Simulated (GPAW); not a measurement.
CoO:

```
Co O
1.0
     0.00000    2.13150    2.13150
     2.13150    0.00000    2.13150
     2.13150    2.13150    0.00000
Co O
1 1
Direct
  0.00000 0.00000 0.00000
  0.50000 0.50000 0.50000
```

| Quantity | Value |
| --- | --- |
| Program | GPAW 26.7.0 |
| Task | relaxation of cell and atoms |
| Functional | PBEsol |
| Potentials or basis | PAW data sets generated in the run's folder for this functional |
| Cutoff | 800 eV |
| Basis | pw |
| k mesh | 11 × 11 × 11 |
| Occupations | fermi-dirac, width 0.05 eV |
| Spin | collinear spin, ferromagnetic start |
| Starting moments | [2.0, 0.0] μB |

At the start: pressure -10.0 GPa; volume 9.68 Å³/atom.

Question: Where does the relaxation end?

Answer: Over 3 steps the energy falls by 16.6 meV/atom and the volume is 9.12 Å³/atom (-5.8 %); space group Fm-3m (No. 225, to 0.05 Å); moment 2.81 μB per cell.

The path:
```
step  energy change (eV)  largest force (eV/Å)  pressure (GPa)  volume (Å³)
   1              0.0000                0.0000          -10.00        19.37
   2             -0.0133                0.0000           -7.95        19.12
   3             -0.0332                0.0000            0.32        18.24
```

Final structure:
```xyz
2
Lattice="0.0000 2.0892 2.0892 2.0892 0.0000 2.0892 2.0892 2.0892 0.0000" Properties=species:S:1:pos:R:3 pbc="T T T"
Co    0.0000    0.0000    0.0000
O     2.0892    2.0892    2.0892
```

Caveat: each step starts from the last one's moments, so a moment once lost doesn't come back; the real-space grid changes only in steps as the cell moves; a cell with one magnetic atom can't hold antiferromagnetic order, which such compounds often take.

Cost: the PBEsol cell relaxation behind this (2 atoms in its input) took 2 min of wall time on one thread of Arm Neoverse V1. The host was shared with other jobs, which can slow a run.
